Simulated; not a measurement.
Nb2AlC:

```xyz
8
Lattice="3.1226 0.0000 0.0000 -1.5613 2.7042 0.0000 0.0000 0.0000 13.9381" Properties=species:S:1:pos:R:3 pbc="T T T"
Nb    0.0000    1.8028    5.7181
Nb    1.5613    0.9014   12.6871
Nb    1.5613    0.9014    8.2200
Nb    0.0000    1.8028    1.2509
Al    1.5613    0.9014    3.4845
Al    0.0000    1.8028   10.4535
C     0.0000    0.0000    6.9690
C     0.0000    0.0000    0.0000
```

The cell is a database's computed one.

- Program: an electronic-structure code
- Task: relaxation of cell and atoms
- Functional: LDA
- Potentials or basis: built-in PAW
- Cutoff: 420 eV (not typed: the program's choice for these potentials)
- k mesh: 10 × 10 × 2
- Occupations: fermi-dirac, width 0.05 eV
- Spin: no spin polarisation

At the start: volume 14.71 Å³/atom.

Problem. How do energy, volume and symmetry change on relaxing?

Solution. It ends after 8 steps and the volume is 14.10 Å³/atom (-4.2 %); space group P6_3/mmc (No. 194, to 0.05 Å).

The path:
```
step  energy change (eV)  largest force (eV/Å)  volume (Å³)
   1              0.0000                0.8471       117.69
   2             -0.0466                0.1879       107.99
   3             -0.1775                0.0649       113.28
   4             -0.1808                0.0406       112.86
   5             -0.1810                0.0014       112.83
   6             -0.1777                0.0014       112.83
   7             -0.1777                0.0001       112.80
   8             -0.1776                0.0001       112.80
```

Final structure:
```yaml
crystal:
  lattice:
    - [3.07871, 0.00000, 0.00000]
    - [-1.53935, 2.66624, 0.00000]
    - [0.00000, 0.00000, 13.74140]
  atoms:
    - { symbol: Nb, position: [0.33333, 0.66667, 0.41129] }
    - { symbol: Nb, position: [0.66667, 0.33333, 0.91129] }
    - { symbol: Nb, position: [0.66667, 0.33333, 0.58871] }
    - { symbol: Nb, position: [0.33333, 0.66667, 0.08871] }
    - { symbol: Al, position: [0.66667, 0.33333, 0.25000] }
    - { symbol: Al, position: [0.33333, 0.66667, 0.75000] }
    - { symbol: C, position: [0.00000, 0.00000, 0.50000] }
    - { symbol: C, position: [0.00000, 0.00000, 0.00000] }
```

Caveat: the plane-wave basis is chosen anew once the cell has moved, so the energies of steps on either side of that aren't comparable; the PAW data sets come from PBE, with cores solved anew for the run's functional, which leaves a small shift of forces and pressure.

Time and hardware: the LDA cell relaxation behind this (8 atoms in its input) needed 46 s of wall time on 4 threads of AMD EPYC (Zen 3), with a peak memory of 0.54 GiB. Command: `dft run input.yaml --threads 4 --pin off --max-ram 11264MiB --backend cpu --events-out ev --progress --plain --runs-dir out`. The host was shared, so the time is rough. The program was a development build.
